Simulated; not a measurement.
Input of a run:

File input.yaml:

```yaml
crystal:
  lattice:
    - [0.0, 3.2825, 3.2825]
    - [3.2825, 0.0, 3.2825]
    - [3.2825, 3.2825, 0.0]
  atoms:
    - { symbol: Bi, position: [0.5, 0.5, 0.5] }
    - { symbol: La, position: [0.0, 0.0, 0.0] }
kpoints:
  mp_grid: { grid: [4, 4, 4] }
scf:
  occupations: { method: fermi_dirac, width: 0.06 }
hamiltonian:
  xc: pbe
  pseudopotentials: { kind: all_electron, lapw: { basis_error: 0.004 } }
output:
  forces: true
  stress: true
  eigenvalues: true
```

Potentials or basis: all-electron LAPW, scalar-relativistic.

The run is started by

```bash
$ dft run input.yaml --threads 2 --pin off --max-ram 6144MiB --backend cpu --events-out ev --progress --plain --runs-dir out
```

Question: Predict the band gap on the k mesh.

Answer: None (metal or under the smearing width).

Question: Predict the pressure.

Answer: 2.4 GPa.

Caveat: the k mesh is coarse (spacing up to 0.41 Å⁻¹), so the values aren't converged; spin-orbit coupling is left out, which moves the levels of the heavy elements.

Run time: the PBE single point behind this (2 atoms in its input) took 1.8 s of wall time on 2 threads of Arm Neoverse V1, with a peak memory of 0.25 GiB. The host was shared, and the program was a development build.
